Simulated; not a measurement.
Runs of the program on Se. The typed cell holds 1 atom: a = 2.790 Å, b = 2.800 Å, c = 2.843 Å, α = 89.79°, β = 90.13°, γ = 88.15°. This isn't the form of Se at room conditions, which is trigonal, of chains.

```csv
task,level,cell,cutoff (eV),smearing,gap on the mesh (eV),pressure (GPa)
single point,BLYP+D3(BJ),cell strained at random at fixed volume,206,tetrahedron,none,0.6
band structure,PBEsol,cell strained at random at fixed volume,206,gaussian 0.1 eV,-,(a)
single point,r2SCAN+D3(BJ),cell strained at random at fixed volume,206,fermi-dirac 0.1 eV,none,-0.5
relaxation of the atoms,BLYP+D4,atoms relaxed from: cell strained at random at fixed volume,-,gaussian 0.05 eV,-,1.7
```

Alike in all rows: potentials or basis all-electron LAPW, scalar-relativistic; no spin polarisation; k mesh 9 × 9 × 9; basis error allowed 0.001 eV/atom.

Question: Estimate the missing entries.

Answer: (a) -1.6.

Caveats: pairwise dispersion overbinds metals, which lowers pressure and volume (some runs); with tetrahedron occupations forces and stress needn't match the slope of the energy (some runs); the dispersion damping was fitted for another functional or another form of the correction (some runs); the relaxation stopped at its first step, so nothing moved (some runs).

A k mesh can miss the band edges, and the runs leave out spin-orbit coupling on Se.

A gap of «none» marks a metal or a gap under the smearing width.

Runs at the PBE level aren't shown here.

Wall times: BLYP+D3(BJ) single point, 37 s; BLYP+D4 relaxation, 38 s; PBEsol band structure, 41 s; r2SCAN+D3(BJ) single point, 49 s. They ran on one thread of Intel Xeon at 2.5 GHz (Skylake/Cascade Lake). Launch command: `dft run input.yaml --threads 1 --pin off --max-ram 3072MiB --backend cpu --events-out ev --progress --plain --runs-dir out`. This isn't a like-for-like benchmark. The hosts were shared, so the times are rough. The program was a development build.
